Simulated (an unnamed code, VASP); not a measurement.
Given: the input of a run of the unnamed code on GaAs.

The input input.yaml:

```yaml
crystal:
  lattice:
    - [3.9935904432, 0.0, 0.0]
    - [-1.9967952216, 3.4585507761, 0.0]
    - [0.0, 0.0, 6.58610919]
  atoms:
    - { symbol: As, position: [0.6666666667, 0.3333333333, 0.8740159] }
    - { symbol: As, position: [0.3333333333, 0.6666666667, 0.3740159] }
    - { symbol: Ga, position: [0.6666666667, 0.3333333333, 0.4999841] }
    - { symbol: Ga, position: [0.3333333333, 0.6666666667, 0.9999841] }
hamiltonian:
  xc: pbe
  pseudopotentials: { kind: paw }
kpoints:
  mp_grid: { grid: [8, 8, 4] }
scf:
  occupations: { method: gaussian, width: 0.013 }
output:
  forces: true
  stress: true
  eigenvalues: true
```

Potentials or basis: unnamed-code PAW.

Launch:

```bash
$ dft run input.yaml --threads 2 --pin off --max-ram 5632MiB --backend cpu --events-out ev --progress --plain --runs-dir out
```

**Question.** Set up the same calculation for VASP 6.6.1. Potentials there: VASP PAW PBE potentials, release 64 (As, Ga_d).

**Answer.** As run (the cutoff follows the program's own potentials):

The input INCAR:

```
ALGO = Normal ; EDIFF = 1E-6
ENCUT = 520 ; GGA = PE
ISIF = 2 ; ISMEAR = 0
LASPH = T ; LCHARG = F
LREAL = F ; LWAVE = F
NBANDS = 26 ; NELM = 100
PREC = Accurate ; SIGMA = 0.013000000000000001
```

The input KPOINTS:

```
k-points
0
Gamma
  8 8 4
```

POSCAR

```
GaAs
1.0
    3.9935904432      0.0000000000      0.0000000000
   -1.9967952216      3.4585507761      0.0000000000
    0.0000000000      0.0000000000      6.5861091900
As Ga
2 2
Direct
    0.6666666667      0.3333333333      0.8740159000
    0.3333333333      0.6666666667      0.3740159000
    0.6666666667      0.3333333333      0.4999841000
    0.3333333333      0.6666666667      0.9999841000
```

Potentials or basis: VASP PAW PBE potentials, release 64 (As, Ga_d).

Command:

```sh
$ cat potpaw_PBE.64/As/POTCAR potpaw_PBE.64/Ga_d/POTCAR > POTCAR
$ mpirun -np 1 vasp_std > vasp.out
```

Both were run:

|  | VASP | unnamed code | unnamed code less VASP |
| --- | --- | --- | --- |
| gap on the k mesh at the Fermi level (eV) | 0.47 | 0.47 | -0.003 |
| least direct gap on the mesh (eV) | 0.47 | 0.47 | -0.003 |
| pressure (GPa) | 2.9 | 2.7 | -0.17 |
| largest component of the traceless stress (GPa) | 0.07 | 0.08 | +0.005 |
| rms of the force components (eV/Å) | 0.009 | 0.008 | -0.0004 |

Atom by atom the forces differ by 0.000 eV/Å (rms over components). The two sets of potentials don't hold the same shells in valence.

A k mesh can miss the band edges.

How long it took:

|  | unnamed code | VASP |
| --- | --- | --- |
| wall time | 2.3 s | not given |
| run on | 2 threads | 1 core |
| processor | Intel Xeon Platinum 8488C (Sapphire Rapids) | Intel Xeon Platinum 8559C (Emerald Rapids) |
| launch command | `dft run input.yaml --threads 2 --pin off --max-ram 5632MiB --backend cpu --events-out ev --progress --plain --runs-dir out` | `mpirun -np 1 vasp_std > vasp.out` |

Each run was timed once on a host shared with other jobs, which can slow it. A time includes anything else that the run computed. The unnamed code was a development build. These times show the scale of the cost.
